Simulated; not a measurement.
## Sb: equation of state with r2SCAN

The system is Sb.

```
CELL_PARAMETERS angstrom
3.16000 0.00000 0.00000
0.00000 3.16000 0.00000
0.00000 0.00000 3.16000
ATOMIC_POSITIONS crystal
Sb 0.00000 0.00000 0.00000
```

This isn't the form of Sb at room conditions, which is rhombohedral.

| Property | Result |
| --- | --- |
| Program | unnamed code |
| Task | equation of state |
| Functional | r2SCAN |
| Potentials or basis | all-electron LAPW, scalar-relativistic |
| Basis error allowed | 0.001 eV/atom |
| k mesh | 8 × 8 × 8 |
| Occupations | fermi-dirac, width 0.05 eV |
| Spin | no spin polarisation |

* Equilibrium volume: 29.69 Å³/atom (rough: see the caveat)
* Bulk modulus: 63 GPa (rough)

Energy against volume, from the lowest point:
| volume (Å³/atom) | energy (meV/atom) |
| --- | --- |
| 29.661 | 0.00 |
| 30.292 | 2.29 |
| 30.923 | 9.27 |
| 31.554 | 20.37 |
| 32.186 | 35.16 |
| 32.817 | 53.17 |
| 33.448 | 74.05 |

All runs of the series together: 16 s on 1 thread of Intel(R) Xeon(R) 6975P-C (Granite Rapids) (shared host).

Caveat: the minimum lies near or beyond the end of the volumes run. The run has no spin-orbit coupling, so splittings on Sb are missing.
